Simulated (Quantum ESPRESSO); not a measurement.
## ScS under changes of volume

One of the cells (17.233 Å³/atom); the others are scaled copies at fixed shape and fractional positions:

```
Sc S
1.0
     0.00000    2.58300    2.58300
     2.58300    0.00000    2.58300
     2.58300    2.58300    0.00000
Sc S
1 1
Direct
  0.50000 0.50000 0.50000
  0.00000 0.00000 0.00000
```

| Property | Result |
| --- | --- |
| Program | Quantum ESPRESSO 7.5 |
| Functional | LDA |
| Potentials or basis | PseudoDojo 0.4.1 SR LDA standard |
| Cutoff | 1061 eV |
| Density cutoff | 4245 eV |
| k mesh | 9 × 9 × 9 |
| Occupations | fermi-dirac, width 0.05 eV |
| Spin | no spin polarisation |

```tsv
volume (Å³/atom)	energy over the lowest point (meV/atom)	pressure (GPa)
16.199	?	?
16.544	0.00	0.0
16.889	2.49	-2.3
17.233	9.75	-4.4
17.578	21.30	-6.3
17.923	36.69	-8.0
18.267	55.51	-9.5
```

What does the run at 16.199 Å³/atom give?

Energy over the lowest point 2.84 meV/atom; pressure 2.7 GPa.

Worked out: A Birch-Murnaghan fit of order 3 (a polynomial in V^(-2/3)) to the other rows has its minimum at 16.55 Å³/atom with B0 = V·E''(V) = 118 GPa and B' = 4.2. It gives 2.81 meV/atom at 16.199 Å³/atom, against the run's 2.84, and -dE/dV = 2.6 GPa, against 2.7.

Energies are extrapolated to zero smearing.

Run times: 7 timed runs behind this (LDA single point; inputs of 2 atoms) took 18 to 23 s of wall time each (median 22 s), on one thread of Arm Neoverse V1. Launch command: `OMP_NUM_THREADS=1 pw.x -in pw.in > pw.out`. The hosts were shared with other jobs.
